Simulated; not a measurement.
Ga2AsP (R3m) from a database structure (r2SCAN geometry), in the program:

```
CELL_PARAMETERS angstrom
1.96493 1.13445 6.41996
-1.96493 1.13445 6.41996
0.00000 -2.26890 6.41996
ATOMIC_POSITIONS crystal
Ga 0.99761 0.99761 0.99761
Ga 0.50246 0.50246 0.50246
P 0.62505 0.62505 0.62505
As 0.12488 0.12488 0.12488
```

G0W0@r2SCAN with 322 empty bands, a screening cutoff of 140 eV and a 4×4×4 mesh (PAW, contour deformation) gives 1.954 eV over the mesh points, from an r2SCAN gap of 1.459 eV; it sums over 345 bands with 337 plane waves in the screening and a wave cutoff of 500 eV. The G0W0 figures hold for the stated bands, cutoff and mesh and aren't extrapolated. (Simulation; spin polarisation is off.)

**Question.** Another run gave a Kohn-Sham gap of 1.459 eV and a G0W0 gap of 1.888 eV, summing over 616 bands with 609 plane waves in the screening and a wave cutoff of 500 eV. What was changed?

**Answer.** Empty bands 593, screening cutoff 210 eV. The counts of bands and plane waves show it.

**Question.** Estimate the gap with starting point HSE06.

**Answer.** 2.157 eV (+0.203 eV), from a Kohn-Sham gap of 1.893 eV.

Spin-orbit coupling is left out.

With a shallow d shell on the cation, G0W0 converges slowly in bands and cutoff, so these values are in doubt.

Run times: 3 timed runs behind this (inputs of 4 atoms) took 4.7 to 18 min of wall time each, on 2 threads of Intel Xeon Platinum 8488C (Sapphire Rapids). Launch command: `dft run input.yaml --threads 2 --pin off --max-ram 3686MiB --backend cpu --events-out ev --progress --plain --runs-dir out`. The hosts were shared with other jobs. The program was a development build.
